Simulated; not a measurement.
# SnIr (P6_3/mmc): reference runs

Reference runs on SnIr: the cell as given.

Program: an electronic-structure code. These are calculated values, not measurements. Logs are shortened: lines on timing, memory, paths and dates and some standing lists are left out, and cuts for length are marked.

### Step 1. Starting point

It takes space group P6_3/mmc (No. 194, hexagonal). Conventional cell: a = 3.980 Å, b = 3.980 Å, c = 5.556 Å, α = 90.00°, β = 90.00°, γ = 120.00°. Around Ir (site symmetry -3m) lie 6 Sn at 2.69 Å and 2 Ir at 2.78 Å. Around Sn (site symmetry -6m2) lie 6 Ir at 2.69 Å.

### Step 2. Single point, PBE

The input, input.yaml:

```yaml
crystal:
  lattice:
    - [3.98, 0.0, 0.0]
    - [-1.99, 3.4467811071, 0.0]
    - [0.0, 0.0, 5.556]
  atoms:
    - { symbol: Ir, position: [0.0, 0.0, 0.5] }
    - { symbol: Ir, position: [0.0, 0.0, 0.0] }
    - { symbol: Sn, position: [0.6666666667, 0.3333333333, 0.75] }
    - { symbol: Sn, position: [0.3333333333, 0.6666666667, 0.25] }
kpoints:
  mp_grid: { grid: [8, 8, 5] }
scf:
  occupations: { method: fermi_dirac, width: 0.05 }
hamiltonian:
  xc: pbe
  pseudopotentials: { kind: all_electron, lapw: { basis_error: 0.001 } }
output:
  forces: true
  stress: true
  eigenvalues: true
  populations: true
```

Potentials or basis: all-electron LAPW, scalar-relativistic.

On the command line:

```bash
dft run input.yaml --threads 2 --pin off --max-ram 6144MiB --backend cpu --events-out ev --progress --plain --runs-dir out
```

The log of the run:

```text
Warning: RAYON_NUM_THREADS=2 ignored (pool sized by the plan → 2); use --threads N
Ir: projections on atomic orbitals take those of the free atom 1s2 2s2 2p6 3s2 3p6 3d10 4s2 4p6 4d10 4f14 5s2 5p6 5d7 6s2, of charge +0.00 (hamiltonian.pseudopotentials.projection_atoms)
Sn: projections on atomic orbitals take those of the free atom 1s2 2s2 2p6 3s2 3p6 3d10 4s2 4p6 4d10 5s2 5p2, of charge +0.00 (hamiltonian.pseudopotentials.projection_atoms)
LAPW: plane waves up to 8.687 Å⁻¹, error target 1.0e-3 eV per atom; small_component_spin mean_spin; Sn in spheres of 1.337 Å, 22 of its electrons in bands, Dirac shells []; Ir in spheres of 1.348 Å, 41 of its electrons in bands, Dirac shells [] (how accurate: hamiltonian.pseudopotentials.lapw.basis_error, Limitations)
Engine: dft, aarch64-unknown-linux-gnu
Pseudopotentials: kind: all_electron
Pseudopotential: Ir, LAPW, valence charge 41, lapw/all_electron/scalar/gaussian/Ir, Koelling and Harmon's equation, gaussian nucleus
Pseudopotential: Sn, LAPW, valence charge 22, lapw/all_electron/scalar/gaussian/Sn, Koelling and Harmon's equation, gaussian nucleus
Functional definition: PBE
  parameter kappa = 0.804
  parameter beta = 0.06672455060314922
  exchange = pbe_x(kappa = kappa, mu = beta*pi^2/3)
  correlation = pbe_c(beta = beta)
Crystal: 4 atoms, lattice volume = 76.218 Å³
Basis set: ecut = 287.5172983848969 eV, 891 PW (Γ), exchange–correlation at level 2
Bands: 76, of which v1, the nominal top of the filled ones, is band 63 counted from 1 (62 counted from 0)
Symmetry: 24 space group operations
Space group: P63/mmc (ITA 194), of the structure as read, at distance tolerance 4.2e-5 Å
k-points: 30 of 320
Non-local potential: Ir, projectors of the file, none
Non-local potential: Sn, projectors of the file, none
Initial density: superposition of atomic densities (chi_scale 0.1, normalization cell, long waves kept (reshape's long-wave potential 0.00 eV rms))
Initial wavefunctions: plane waves of lowest kinetic energy (no species holds an atomic orbital)
Functional: x = pbe(κ = 0.804, μ = 0.2195149727645171), c = pbe(β = 0.06672455060314922)
iter 1 solved again at ethr=2.34e-3 eV; its pass at ethr=1.00e-1 eV (dr2=2.94e0 eV) is discarded
SCF iter   1: F=—  HF=-1306232.606913 eV  |F-HF|=—  |Δ(HF+E_count)|=         —  Δρ=4.12e-2  dr2=2.94e0  ethr=2.34e-3  ⟨swp⟩=2.0  Hψ=14461  notcnv=0
preconditioner: auto → LDOS  [metal: Δε(μ)=0.076 eV  Ē_g=18.287 eV  σ=0.050 eV  W_gap=0.36  n_scr=34 (ndim 8)  ℏωp=28.8 eV  f_vac=0.035  D(μ)=1.39/eV (n_scr^D=2)  β→1.0]
SCF iter   2: F=—  HF=-1306232.109725 eV  |F-HF|=—  |Δ(HF+E_count)|=   4.97e-1  Δρ=2.52e-2  dr2=9.62e-1  ethr=2.34e-3  ⟨swp⟩=3.0  Hψ=7110  notcnv=0
iter 3 solved again at ethr=2.21e-5 eV; its pass at ethr=7.63e-4 eV (dr2=2.78e-2 eV) is discarded
SCF iter   3: F=—  HF=-1306231.574805 eV  |F-HF|=—  |Δ(HF+E_count)|=   5.35e-1  Δρ=4.27e-3  dr2=2.79e-2  ethr=2.21e-5  ⟨swp⟩=2.0  Hψ=11266  notcnv=0
SCF iter   4: F=—  HF=-1306231.559841 eV  |F-HF|=—  |Δ(HF+E_count)|=         —  Δρ=7.94e-4  dr2=3.69e-4  ethr=2.21e-5  ⟨swp⟩=2.0  Hψ=6518  notcnv=0
the basis was enlarged: its passes take 725.6 KiB over the memory plan, 2 of 2 planned eigensolver slots
SCF iter   5: F=—  HF=-1306231.558055 eV  |F-HF|=—  |Δ(HF+E_count)|=   1.79e-3  Δρ=4.00e-4  dr2=5.76e-5  ethr=2.93e-7  ⟨swp⟩=2.3  Hψ=6526  notcnv=0
SCF iter   6: F=—  HF=-1306231.558129 eV  |F-HF|=—  |Δ(HF+E_count)|=   7.34e-5  Δρ=1.18e-4  dr2=5.05e-6  ethr=4.57e-8  ⟨swp⟩=3.0  Hψ=6710  notcnv=0
SCF iter   7: F=—  HF=-1306231.558131 eV  |F-HF|=—  |Δ(HF+E_count)|=   2.26e-6  Δρ=3.67e-5  dr2=5.02e-7  ethr=4.01e-9  ⟨swp⟩=3.0  Hψ=6709  notcnv=0
SCF iter   8: F=-1306231.558132 eV  HF=-1306231.558132 eV  |F-HF|=1.26e-8  |Δ(HF+E_count)|=   8.37e-7  Δρ=4.87e-6  dr2=9.96e-9  ethr=3.98e-10  ⟨swp⟩=3.0  Hψ=6883  notcnv=0
SCF 1 converged in 8 iterations: F = -1306231.558132 eV  dr2 = 9.96e-9
SCF converged after 8 iterations
Free energy (F): -1306231.558132 eV
Harris-Foulkes:  -1306231.558132 eV  (|F-HF|=1.26e-8)
Internal energy: -1306231.545794 eV  (E = F + TS)
E sigma→0 (E₀):  -1306231.551963 eV
Entropy (-TS):   -0.012338 eV (-3.085 meV/atom)
Fermi energy:    21.164049 eV
--- Per-component energies (eV) ---
  E_band       = -7569.106756
  E_kinetic    = 1451225.694753
  E_xc         = -27951.901347
  E_electrostatic = -2729505.339200  (all electrons and nuclei)
  E_smearing   = -0.012338  (= −TS)
  E_closure    = 0.000000  (closes the sum)
  E_atoms      = -1306204.707112  (free atoms, spherical and without spin; not in F)
  Σ components = -1306231.558132   (vs F -1306231.558132, Δ=0.00e0)
  Basis errors (estimates in eV, not in F): energy 3.4e-4 per atom: plane waves 3.0e-4 (1.7e-4 summed), levels above the bands 1.1e-100, relativity 6.8e-8, radial functions 3.9e-5, core shells 4.9e-7; eigenvalues (radial functions only) 1.6e-6; not estimated: angular momenta, meshes, grids; target (lapw.basis_error) 1.0e-3; muffin-tin radii Sn 1.337 Å, Ir 1.348 Å
--- Forces (eV/Å), atoms counted from 1 ---
  atom   1  Ir    -0.00000000    -0.00000000     0.00000000
  atom   2  Ir     0.00000000    -0.00000000     0.00000000
  atom   3  Sn    -0.00000000     0.00000000    -0.00000000
  atom   4  Sn     0.00000000    -0.00000000     0.00000000
  max |Σ_I F_I| component: 2.31e-18 eV/Å
--- Stress (GPa, compression-positive) ---
        6.967431      -0.000000       0.000000
        0.000000       6.967431      -0.000000
        0.000000      -0.000000       9.612551
  P = ⅓ Tr σ = 7.8491 GPa (78.491 kbar)
--- Band table (eV; the first three rows and the last of 30) ---
  k-point 0: bands = ["-262.9131", "-262.9131", "-262.9131", "-262.9131", "-262.9051", "-262.9051", "-262.8617", "-262.8617", "-262.8617", "-262.8617", "-107.8682", "-107.8681", "-70.2334", "-70.2170", "-63.6842", "-63.6835", "-63.6499", "-63.6499", "-63.6497", "-63.6497", "-34.6093", "-34.6062", "-34.5776", "-34.5776", "-34.5757", "-34.5757", "-34.5628", "-34.5627", "-34.5484", "-34.5484", "-34.5476", "-34.5476", "-34.5363", "-34.5342", "-27.4071", "-27.1592", "-27.1592", "-27.1253", "-27.1253", "-27.0672", "-0.0213", "-0.0213", "0.0463", "0.0463", "0.0582", "0.0640", "0.0761", "0.0761", "0.0885", "0.0885", "10.0106", "14.9010", "15.2535", "16.8376", "16.8452", "16.8452", "18.3184", "18.3184", "19.2340", "19.2340", "20.7467", "20.7467", "23.9995", "23.9995", "24.0687", "25.9629", "26.4172", "28.3678", "28.3678", "28.6788", "28.6788", "29.3673", "31.0674", "31.4905", "31.4905", "32.2320"]
  k-point 1: bands = ["-262.9131", "-262.9131", "-262.9131", "-262.9131", "-262.9051", "-262.9051", "-262.8617", "-262.8617", "-262.8617", "-262.8617", "-107.8682", "-107.8681", "-70.2318", "-70.2186", "-63.6841", "-63.6835", "-63.6499", "-63.6499", "-63.6497", "-63.6497", "-34.6090", "-34.6065", "-34.5774", "-34.5774", "-34.5759", "-34.5759", "-34.5628", "-34.5627", "-34.5484", "-34.5484", "-34.5477", "-34.5477", "-34.5361", "-34.5344", "-27.3753", "-27.1560", "-27.1560", "-27.1286", "-27.1286", "-27.1003", "-0.0119", "-0.0119", "0.0470", "0.0470", "0.0591", "0.0638", "0.0741", "0.0741", "0.0800", "0.0800", "10.2407", "13.3927", "16.8324", "17.0265", "17.0265", "17.1055", "18.4632", "18.4632", "18.9528", "18.9528", "20.2818", "20.2818", "23.2712", "24.6834", "24.6834", "25.3982", "26.4862", "28.1145", "28.1145", "28.9146", "28.9146", "29.6732", "30.8178", "30.9256", "31.0428", "31.0428"]
  k-point 2: bands = ["-262.9131", "-262.9131", "-262.9131", "-262.9131", "-262.9051", "-262.9051", "-262.8617", "-262.8617", "-262.8617", "-262.8617", "-107.8681", "-107.8681", "-70.2278", "-70.2227", "-63.6840", "-63.6837", "-63.6498", "-63.6498", "-63.6498", "-63.6498", "-34.6082", "-34.6073", "-34.5770", "-34.5770", "-34.5764", "-34.5764", "-34.5628", "-34.5628", "-34.5482", "-34.5482", "-34.5479", "-34.5479", "-34.5356", "-34.5349", "-27.2913", "-27.1863", "-27.1476", "-27.1476", "-27.1371", "-27.1371", "0.0127", "0.0127", "0.0396", "0.0396", "0.0611", "0.0629", "0.0671", "0.0671", "0.0693", "0.0693", "10.9130", "11.9832", "17.5395", "17.5395", "17.7546", "17.9922", "18.2694", "18.2694", "18.8791", "18.8791", "19.5163", "19.5163", "22.5975", "23.6279", "26.0210", "26.0210", "27.2993", "27.2993", "27.4122", "28.6674", "29.4893", "29.4893", "30.2240", "30.2240", "30.5112", "30.7169"]
  k-point 29: bands = ["-262.9131", "-262.9131", "-262.9131", "-262.9131", "-262.9051", "-262.9051", "-262.8617", "-262.8617", "-262.8617", "-262.8617", "-107.8681", "-107.8681", "-70.2277", "-70.2226", "-63.6839", "-63.6839", "-63.6499", "-63.6499", "-63.6498", "-63.6498", "-34.6082", "-34.6072", "-34.5770", "-34.5770", "-34.5764", "-34.5764", "-34.5628", "-34.5628", "-34.5482", "-34.5482", "-34.5479", "-34.5479", "-34.5356", "-34.5349", "-27.2903", "-27.1858", "-27.1530", "-27.1512", "-27.1421", "-27.1406", "0.0040", "0.0149", "0.0160", "0.0460", "0.0674", "0.0762", "0.0854", "0.0876", "0.1035", "0.1040", "13.4588", "13.5053", "15.9493", "16.4922", "16.8877", "17.5645", "18.1850", "18.2638", "18.9651", "19.3428", "19.4136", "19.7000", "20.7769", "21.1513", "21.6916", "22.4075", "27.4377", "27.5146", "29.2469", "29.5358", "30.2085", "31.2199", "31.7680", "32.3327", "33.3193", "33.3410"]
--- Löwdin populations: 4 sites ---
  site symbol       q [e]
     0     Ir     76.8967
     1     Ir     76.8967
     2     Sn     49.9645
     3     Sn     49.9645
  spilling = 0.001093 (of n_electrons = 254.000000)
```

Run time: 34 s. Hardware: 2 threads of Arm Neoverse V1, shared host; peak memory 0.67 GiB.

Results:

- Free energy: -1306231.5581 eV
- Pressure: 7.8 GPa
- Band gap on the k mesh: none (metal or under the smearing width)

Spin-orbit coupling is left out, which matters for the levels of Ir.
